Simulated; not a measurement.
The system is MnAu2.

```
CELL_PARAMETERS angstrom
-1.68150 1.68150 4.29600
1.68150 -1.68150 4.29600
1.68150 1.68150 -4.29600
ATOMIC_POSITIONS crystal
Au 0.65000 0.65000 0.00000
Au 0.35000 0.35000 0.00000
Mn 0.00000 0.00000 0.00000
```

Base run:

| Property | Result |
| --- | --- |
| Program | unnamed code |
| Functional | PBEsol |
| Potentials or basis | all-electron LAPW, scalar-relativistic |
| Cutoff | 299 eV (chosen from the basis error) |
| Basis error allowed | 0.002 eV/atom |
| k mesh | 11 × 11 × 11 |
| Occupations | fermi-dirac, width 0.05 eV |
| Spin | no spin polarisation |

Its results: band gap on the k mesh none (metal or under the smearing width); pressure -10.0 GPa; largest force 1.688 eV/Å.

The run is repeated on the same cell with these changes: spin from no spin polarisation to collinear spin, ferromagnetic start. What comes out?

Band gap on the k mesh none (metal or under the smearing width); pressure 1.2 GPa; net moment 4.00 μB per cell; site moments Au +0.07; Mn +3.84 μB; largest force 1.984 eV/Å.

Caveats: forces of over 1 eV/Å show positions far from the minimum, so gaps and moduli don't describe the material at rest.

Of two timed runs behind this (PBEsol single point; inputs of 3 atoms), the shorter took 31 s of wall time and the longer 59 s, on 4 threads of Arm Neoverse V2. Launch command: `dft run input.yaml --threads 4 --pin off --max-ram 12288MiB --backend cpu --events-out ev --progress --plain --runs-dir out`. The hosts were shared with other jobs. The program was a development build.
